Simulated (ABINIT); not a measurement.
# HgS (Fm-3m) in ABINIT: a series of runs

The runs below take HgS through equation of state, band structure, with BLYP+D3, AM05, LDA.

Program: ABINIT 10.8.3 (patched build). These are calculated values, not measurements. Logs are shortened: lines on timing, memory, paths and dates and some standing lists are left out, and cuts for length are marked. The log counts tension as positive stress, the text compression.

### 1 The structure

The structure is cubic, space group Fm-3m (No. 225). Conventional cell: a = 5.582 Å, b = 5.582 Å, c = 5.582 Å, α = 90.00°, β = 90.00°, γ = 90.00°. Hg (site symmetry m-3m) is surrounded by 6 S at 2.79 Å. S (site symmetry m-3m) has 6 Hg at 2.79 Å as nearest neighbours.

Measurements of this composition are mostly on another form, of space group No. 152.

### 2 Equation of state, BLYP+D3

run.abi

```
# Datasets: one volume each
ndtset 7
getwfk -1
scalecart1 3*0.9795861087
scalecart2 3*0.9864848297
scalecart3 3*0.9932883884
scalecart4 3*1.0000000000
scalecart5 3*1.0066227096
scalecart6 3*1.0131594038
scalecart7 3*1.0196128224

# Pseudopotentials
pp_dirpath "./"
pseudos "Hg.GGA_PBE-JTH.xml, S.GGA_PBE-JTH.xml"

# Structure
acell 3*1.0 Angstrom
rprim
     0.0000000000     2.7907650000     2.7907650000
     2.7907650000     0.0000000000     2.7907650000
     2.7907650000     2.7907650000     0.0000000000
ntypat 2
znucl 80 16
natom 2
typat 1 2
xred
     0.0000000000     0.0000000000     0.0000000000
     0.5000000000     0.5000000000     0.5000000000

# Plane-wave basis
ecut 20.0
pawecutdg 40.0

# k points
kptopt 1
ngkpt 8 8 8
nshiftk 1
shiftk 0.0 0.0 0.0

# Exchange and correlation
ixc -106131
vdw_xc 6

# Bands and occupations
nband 13
occopt 3
tsmear 0.00183747

# SCF cycle
nstep 100
tolvrs 1.0e-9

# Output
iomode 3
prtwf 1
prtden 0
prteig 0
prtebands 0
enunit 1
```

Potentials or basis: JTH PAW PBE v2.0.

The run is started by

```console
$ abinit run.abi > log 2>&1
```

run.abo:

```text
.Version 10.8.3 of ABINIT
 DATASET    1 : space group Fm -3 m (#225); Bravais cF (face-center cubic)
================================================================================
 Values of the parameters that define the memory need for DATASET  1.
     intxc =       0    ionmov =       0      iscf =      17    lmnmax =      18
     lnmax =       6     mgfft =      30  mpssoang =       3    mqgrid =    3001
     natom =       2  nloc_mem =       2    nspden =       1   nspinor =       1
    nsppol =       1      nsym =      48    n1xccc =       1    ntypat =       2
    occopt =       3   xclevel =       2
       mpw =        1203          nfft =       27000          nkpt =          29
 PAW method is used; the additional fine FFT grid is defined by:
   mgfftf=        45    nfftf =     91125
================================================================================
================================================================================
[... 71 lines left out ...]
 DATASET    7 : space group Fm -3 m (#225); Bravais cF (face-center cubic)
================================================================================
 Values of the parameters that define the memory need for DATASET  7.
     intxc =       0    ionmov =       0      iscf =      17    lmnmax =      18
     lnmax =       6     mgfft =      32  mpssoang =       3    mqgrid =    3001
     natom =       2  nloc_mem =       2    nspden =       1   nspinor =       1
    nsppol =       1      nsym =      48    n1xccc =       1    ntypat =       2
    occopt =       3   xclevel =       2
       mpw =        1349          nfft =       32768          nkpt =          29
 PAW method is used; the additional fine FFT grid is defined by:
   mgfftf=        45    nfftf =     91125
================================================================================
================================================================================

--------------------------------------------------------------------------------
------------- Echo of variables that govern the present computation ------------
--------------------------------------------------------------------------------
 -outvars: echo values of preprocessed input variables --------
            acell      1.8897261259E+00  1.8897261259E+00  1.8897261259E+00 Bohr
              amu      2.00590000E+02  3.20660000E+01
             ecut      2.00000000E+01 Hartree
           enunit           1
           getwfk          -1
              ixc     -106131
           jdtset        1    2    3    4    5    6    7
         kptrlatt        8    0    0      0    8    0      0    0    8
          kptrlen1     5.84480111E+01
          kptrlen2     5.88596304E+01
          kptrlen3     5.92655717E+01
          kptrlen4     5.96660269E+01
          kptrlen5     6.00611777E+01
          kptrlen6     6.04511963E+01
          kptrlen7     6.08362461E+01
            natom           2
            nband          13
           ndtset           7
            ngfft1         30      30      30
            ngfft2         30      30      30
            ngfft3         30      30      30
            ngfft4         30      30      30
            ngfft5         32      32      32
            ngfft6         32      32      32
            ngfft7         32      32      32
          ngfftdg          45      45      45
             nkpt          29
            nstep         100
             nsym          48
           ntypat           2
           occopt           3
        pawecutdg      4.00000000E+01 Hartree
         pawxcdev           0
           prtden           0
        prtebands           0
           prteig           0
            rprim1     0.0000000000E+00  2.7337946266E+00  2.7337946266E+00
                       2.7337946266E+00  0.0000000000E+00  2.7337946266E+00
                       2.7337946266E+00  2.7337946266E+00  0.0000000000E+00
            rprim2     0.0000000000E+00  2.7530473358E+00  2.7530473358E+00
                       2.7530473358E+00  0.0000000000E+00  2.7530473358E+00
                       2.7530473358E+00  2.7530473358E+00  0.0000000000E+00
            rprim3     0.0000000000E+00  2.7720344693E+00  2.7720344693E+00
                       2.7720344693E+00  0.0000000000E+00  2.7720344693E+00
                       2.7720344693E+00  2.7720344693E+00  0.0000000000E+00
            rprim4     0.0000000000E+00  2.7907650000E+00  2.7907650000E+00
                       2.7907650000E+00  0.0000000000E+00  2.7907650000E+00
                       2.7907650000E+00  2.7907650000E+00  0.0000000000E+00
            rprim5     0.0000000000E+00  2.8092474262E+00  2.8092474262E+00
                       2.8092474262E+00  0.0000000000E+00  2.8092474262E+00
                       2.8092474262E+00  2.8092474262E+00  0.0000000000E+00
            rprim6     0.0000000000E+00  2.8274898035E+00  2.8274898035E+00
                       2.8274898035E+00  0.0000000000E+00  2.8274898035E+00
                       2.8274898035E+00  2.8274898035E+00  0.0000000000E+00
            rprim7     0.0000000000E+00  2.8454997783E+00  2.8454997783E+00
                       2.8454997783E+00  0.0000000000E+00  2.8454997783E+00
                       2.8454997783E+00  2.8454997783E+00  0.0000000000E+00
          spgroup         225
           tolvrs      1.00000000E-09
           tsmear      1.83747000E-03 Hartree
            typat      1  2
           useylm           1
           vdw_xc           6
           xangst1     0.0000000000E+00  0.0000000000E+00  0.0000000000E+00
                       2.7337946266E+00  2.7337946266E+00  2.7337946266E+00
           xangst2     0.0000000000E+00  0.0000000000E+00  0.0000000000E+00
                       2.7530473358E+00  2.7530473358E+00  2.7530473358E+00
           xangst3     0.0000000000E+00  0.0000000000E+00  0.0000000000E+00
                       2.7720344693E+00  2.7720344693E+00  2.7720344693E+00
           xangst4     0.0000000000E+00  0.0000000000E+00  0.0000000000E+00
                       2.7907650000E+00  2.7907650000E+00  2.7907650000E+00
           xangst5     0.0000000000E+00  0.0000000000E+00  0.0000000000E+00
                       2.8092474262E+00  2.8092474262E+00  2.8092474262E+00
           xangst6     0.0000000000E+00  0.0000000000E+00  0.0000000000E+00
                       2.8274898035E+00  2.8274898035E+00  2.8274898035E+00
           xangst7     0.0000000000E+00  0.0000000000E+00  0.0000000000E+00
                       2.8454997783E+00  2.8454997783E+00  2.8454997783E+00
            xcart1     0.0000000000E+00  0.0000000000E+00  0.0000000000E+00
                       5.1661231288E+00  5.1661231288E+00  5.1661231288E+00
            xcart2     0.0000000000E+00  0.0000000000E+00  0.0000000000E+00
                       5.2025054762E+00  5.2025054762E+00  5.2025054762E+00
            xcart3     0.0000000000E+00  0.0000000000E+00  0.0000000000E+00
                       5.2383859585E+00  5.2383859585E+00  5.2383859585E+00
            xcart4     0.0000000000E+00  0.0000000000E+00  0.0000000000E+00
                       5.2737815318E+00  5.2737815318E+00  5.2737815318E+00
            xcart5     0.0000000000E+00  0.0000000000E+00  0.0000000000E+00
                       5.3087082553E+00  5.3087082553E+00  5.3087082553E+00
            xcart6     0.0000000000E+00  0.0000000000E+00  0.0000000000E+00
                       5.3431813525E+00  5.3431813525E+00  5.3431813525E+00
            xcart7     0.0000000000E+00  0.0000000000E+00  0.0000000000E+00
                       5.3772152723E+00  5.3772152723E+00  5.3772152723E+00
             xred      0.0000000000E+00  0.0000000000E+00  0.0000000000E+00
                       5.0000000000E-01  5.0000000000E-01  5.0000000000E-01
            znucl       80.00000   16.00000

================================================================================

 chkinp: Checking input parameters for consistency, jdtset=   1.

 chkinp: Checking input parameters for consistency, jdtset=   2.
[... 36 lines left out ...]
 getcut: wavevector=  0.0000  0.0000  0.0000  ngfft=  45  45  45
         ecut(hartree)=     40.000   => boxcut(ratio)=   2.11533

--- Pseudopotential description ------------------------------------------------
- pspini: atom type   1  psp file is ./Hg.GGA_PBE-JTH.xml
 Pseudopotential format is: paw10
 basis_size (lnmax)=  6 (lmn_size= 18), orbitals=   0   0   1   1   2   2
 Spheres core radius: rc_sph= 2.40020299
 Shapefunction is SIN type: shapef(r)=[sin(pi*r/rshp)/(pi*r/rshp)]**2
 Radius for shape functions =  2.25617906
 Compensation charge density is not taken into account in XC energy/potential

- pspini: atom type   2  psp file is ./S.GGA_PBE-JTH.xml
 Pseudopotential format is: paw10
 basis_size (lnmax)=  4 (lmn_size=  8), orbitals=   0   0   1   1
 Spheres core radius: rc_sph= 1.90380259
 Shapefunction is SIN type: shapef(r)=[sin(pi*r/rshp)/(pi*r/rshp)]**2
 Radius for shape functions =  1.40128485
 Compensation charge density is not taken into account in XC energy/potential

   8.28133943E+02                                ecore*ucvol(ha*bohr**3)
--------------------------------------------------------------------------------

[... 1236 lines left out ...]
-Cartesian components of stress tensor (GPa)         [Pressure= -3.5712E+00 GPa]
- sigma(1 1)=  3.57124866E+00  sigma(3 2)=  0.00000000E+00
- sigma(2 2)=  3.57124866E+00  sigma(3 1)=  0.00000000E+00
- sigma(3 3)=  3.57124866E+00  sigma(2 1)=  0.00000000E+00

== END DATASET(S) ==============================================================
================================================================================

 -outvars: echo values of variables after computation  --------
            acell      1.8897261259E+00  1.8897261259E+00  1.8897261259E+00 Bohr
           etotal1    -5.2481220809E+01
           etotal2    -5.2482166449E+01
           etotal3    -5.2482717494E+01
           etotal4    -5.2482928335E+01
           etotal5    -5.2482837348E+01
           etotal6    -5.2482480030E+01
           etotal7    -5.2481891411E+01
            fcart1    -0.0000000000E+00 -0.0000000000E+00 -0.0000000000E+00
                      -0.0000000000E+00 -0.0000000000E+00 -0.0000000000E+00
            fcart2    -0.0000000000E+00 -0.0000000000E+00 -0.0000000000E+00
                      -0.0000000000E+00 -0.0000000000E+00 -0.0000000000E+00
            fcart3    -0.0000000000E+00 -0.0000000000E+00 -0.0000000000E+00
                      -0.0000000000E+00 -0.0000000000E+00 -0.0000000000E+00
            fcart4    -0.0000000000E+00 -0.0000000000E+00 -0.0000000000E+00
                      -0.0000000000E+00 -0.0000000000E+00 -0.0000000000E+00
            fcart5    -0.0000000000E+00 -0.0000000000E+00 -0.0000000000E+00
                      -0.0000000000E+00 -0.0000000000E+00 -0.0000000000E+00
[... 38 lines left out ...]
                       0.0000000000E+00  0.0000000000E+00  0.0000000000E+00
           xangst1     0.0000000000E+00  0.0000000000E+00  0.0000000000E+00
                       2.7337946266E+00  2.7337946266E+00  2.7337946266E+00
           xangst2     0.0000000000E+00  0.0000000000E+00  0.0000000000E+00
                       2.7530473358E+00  2.7530473358E+00  2.7530473358E+00
           xangst3     0.0000000000E+00  0.0000000000E+00  0.0000000000E+00
                       2.7720344693E+00  2.7720344693E+00  2.7720344693E+00
           xangst4     0.0000000000E+00  0.0000000000E+00  0.0000000000E+00
                       2.7907650000E+00  2.7907650000E+00  2.7907650000E+00
           xangst5     0.0000000000E+00  0.0000000000E+00  0.0000000000E+00
                       2.8092474262E+00  2.8092474262E+00  2.8092474262E+00
           xangst6     0.0000000000E+00  0.0000000000E+00  0.0000000000E+00
                       2.8274898035E+00  2.8274898035E+00  2.8274898035E+00
           xangst7     0.0000000000E+00  0.0000000000E+00  0.0000000000E+00
                       2.8454997783E+00  2.8454997783E+00  2.8454997783E+00
             xred      0.0000000000E+00  0.0000000000E+00  0.0000000000E+00
                       5.0000000000E-01  5.0000000000E-01  5.0000000000E-01
 Calculation completed.
```

Wall time 3.7 min (1 thread of Arm Neoverse N1, shared host); peak memory 0.15 GiB.

What came out:

* Equilibrium volume: 21.81 Å³/atom
* Bulk modulus: 74 GPa
* Pressure derivative of the bulk modulus: 5.5

Energy against volume, from the lowest point:
| volume (Å³/atom) | energy (meV/atom) |
| --- | --- |
| 20.431 | 23.23 |
| 20.866 | 10.37 |
| 21.301 | 2.87 |
| 21.736 | 0.00 |
| 22.170 | 1.24 |
| 22.605 | 6.10 |
| 23.040 | 14.11 |

Caveat: pressures at fixed basis lie under the slope of the energies; the PAW data sets were made with another functional, which shifts forces and pressure a little. The run has no spin-orbit coupling, so splittings on Hg are missing.

### 3 Band structure, AM05

run.abi

```
ndtset 2

pp_dirpath "./"
pseudos "Hg.GGA_PBE-JTH.xml, S.GGA_PBE-JTH.xml"

acell 3*1.0 Angstrom
rprim
     0.0000000000     2.7907650000     2.7907650000
     2.7907650000     0.0000000000     2.7907650000
     2.7907650000     2.7907650000     0.0000000000
ntypat 2
znucl 80 16
natom 2
typat 1 2
xred
     0.0000000000     0.0000000000     0.0000000000
     0.5000000000     0.5000000000     0.5000000000

ecut 544.227725 eV
pawecutdg 40.0

ixc -120135

occopt 3
tsmear 0.05 eV

nstep 100

iomode 3
prtwf 0
prteig 0
prtebands 0
enunit 1
prtden1 1
prtvha1 1
prtvclmb1 1
prtpot1 1

kptopt1 1
ngkpt1 8 8 8
nshiftk1 1
shiftk1 0.0 0.0 0.0
nband1 13
tolvrs1 1.0e-9

iscf2 -2
getden2 1
nband2 17
nbdbuf2 2
tolwfr2 1.0e-12
kptopt2 -9
ndivsm2 5
prteig2 1
kptbounds2
     0.0000000000     0.0000000000     0.0000000000
     0.5000000000     0.0000000000     0.5000000000
     0.5000000000     0.2500000000     0.7500000000
     0.3750000000     0.3750000000     0.7500000000
     0.0000000000     0.0000000000     0.0000000000
     0.5000000000     0.5000000000     0.5000000000
     0.6250000000     0.2500000000     0.6250000000
     0.5000000000     0.2500000000     0.7500000000
     0.5000000000     0.5000000000     0.5000000000
     0.3750000000     0.3750000000     0.7500000000
```

Potentials or basis: JTH PAW PBE v2.0.

The run is started by

```console
$ abinit run.abi > log 2>&1
```

Wall time 2.4 min (1 thread of Arm Neoverse N1, shared host); peak memory 0.13 GiB.

It converged, with:

```yaml
Free_energy: -1429.7128 eV
Pressure: -4.3 GPa
Band_gap_on_the_k_mesh: none (metal or under the smearing width)
Valence_electrons_inside_the_program's_atomic_spheres: Hg 9.87; S 3.46
```

Levels at the corners of the path, in eV from the Fermi level:
| point | band 7 | band 8 | band 9 | band 10 | band 11 | band 12 |
| --- | --- | --- | --- | --- | --- | --- |
| Γ | -1.23 | -1.23 | -1.23 | -0.94 | 9.49 | 9.49 |
| X | -4.36 | -2.47 | -2.47 | -1.72 | 6.62 | 8.94 |
| W | -3.64 | -3.25 | -3.25 | 2.11 | 6.23 | 7.32 |
| K | -4.08 | -3.63 | -1.49 | 0.77 | 6.33 | 7.96 |
| Γ | -1.23 | -1.23 | -1.23 | -0.94 | 9.49 | 9.49 |
| L | -4.87 | 0.11 | 0.11 | 3.11 | 4.67 | 5.53 |
| U | -4.08 | -3.63 | -1.49 | 0.77 | 6.33 | 7.96 |
| W | -3.64 | -3.25 | -3.25 | 2.11 | 6.23 | 7.32 |
| L | -4.87 | 0.11 | 0.11 | 3.11 | 4.67 | 5.53 |
| K | -4.08 | -3.63 | -1.49 | 0.77 | 6.33 | 7.96 |

Caveat: the PAW data sets were made with another functional, which shifts forces and pressure a little; spin-orbit coupling is left out, which moves the levels of the heavy elements.

### 4 Equation of state, LDA

run.abi

```
# Datasets: one volume each
ndtset 7
getwfk -1
scalecart1 3*0.9795861087
scalecart2 3*0.9864848297
scalecart3 3*0.9932883884
scalecart4 3*1.0000000000
scalecart5 3*1.0066227096
scalecart6 3*1.0131594038
scalecart7 3*1.0196128224

# Pseudopotentials
pp_dirpath "./"
pseudos "Hg.hgh, S.hgh"

# Structure
acell 7.4582533622 7.4582533622 7.4582533622
rprim
     0.0000000000     0.7071067812     0.7071067812
     0.7071067812     0.0000000000     0.7071067812
     0.7071067812     0.7071067812     0.0000000000
ntypat 2
znucl 80 16
natom 2
typat 1 2
xred
     0.0000000000     0.0000000000     0.0000000000
     0.5000000000     0.5000000000     0.5000000000

# Plane-wave basis
ecut 761.918815 eV

# k points
kptopt 1
ngkpt 8 8 8
nshiftk 1
shiftk 0.0 0.0 0.0

# Exchange and correlation
ixc 7

# Bands and occupations
nband 8
occopt 3
tsmear 0.05 eV

# SCF cycle
nstep 100
tolvrs 1.0e-10

# Output
iomode 3
prtwf 1
prtden 0
prteig 0
prtebands 0
```

Potentials or basis: HGH LDA.

The run is started by

```console
$ abinit run.abi > log 2>&1
```

Wall time 1.9 min (1 thread of Arm Neoverse N1, shared host); peak memory 0.11 GiB.

The run converged. Its results:

* Equilibrium volume: outside the volumes run

Energy against volume, from the lowest point:
| volume (Å³/atom) | energy (meV/atom) |
| --- | --- |
| 20.431 | 0.00 |
| 20.866 | 72.28 |
| 21.301 | 144.19 |
| 21.736 | 215.65 |
| 22.170 | 286.44 |
| 22.605 | 356.54 |
| 23.040 | 425.73 |

Caveat: HGH potentials are hard and often keep d shells in the core, so these values are rough.
